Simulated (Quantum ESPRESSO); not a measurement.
**FeO (Wuestite): equation of state with LDA**

The system is FeO (Wuestite).

```xyz
2
Lattice="1.5188 0.8769 2.5196 -1.5188 0.8769 2.5196 0.0000 -1.7538 2.5196" Properties=species:S:1:pos:R:3 pbc="T T T"
Fe    0.0000    0.0000    0.0000
O     0.0000    0.0000    3.7794
```

* Program: Quantum ESPRESSO 7.5
* Task: equation of state
* Functional: LDA
* Potentials or basis: GBRV 1.5 LDA
* Cutoff: 762 eV
* Density cutoff: 6095 eV
* k mesh: 11 × 11 × 11
* Occupations: fermi-dirac, width 0.05 eV
* Spin: collinear spin, ferromagnetic start
* Starting moments: [3.0, 0.0] μB
* Form of the LDA correlation: PZ81
* Mixing beta: 0.3
* Most SCF iterations: 120
* SCF threshold: 4e-10 Ry

- Equilibrium volume: 9.25 Å³/atom (rough: see the caveat)
- Bulk modulus at fixed shape and positions: 229 GPa (rough)

Energy against volume, from the lowest point:
| volume (Å³/atom) | energy (meV/atom) |
| --- | --- |
| 9.463 | 0.00 |
| 9.664 | 8.97 |
| 9.866 | 22.84 |
| 10.067 | 41.10 |
| 10.268 | 63.22 |
| 10.470 | 88.81 |
| 10.671 | 117.44 |

All runs of the series together: 7.1 min on 2 threads of Arm Neoverse V1, on a shared host.

Caveat: the minimum lies near or beyond the end of the volumes run; the cell was scaled at fixed shape and fractional positions, which overstates the stiffness of a crystal with free parameters, most of all of layers and chains.
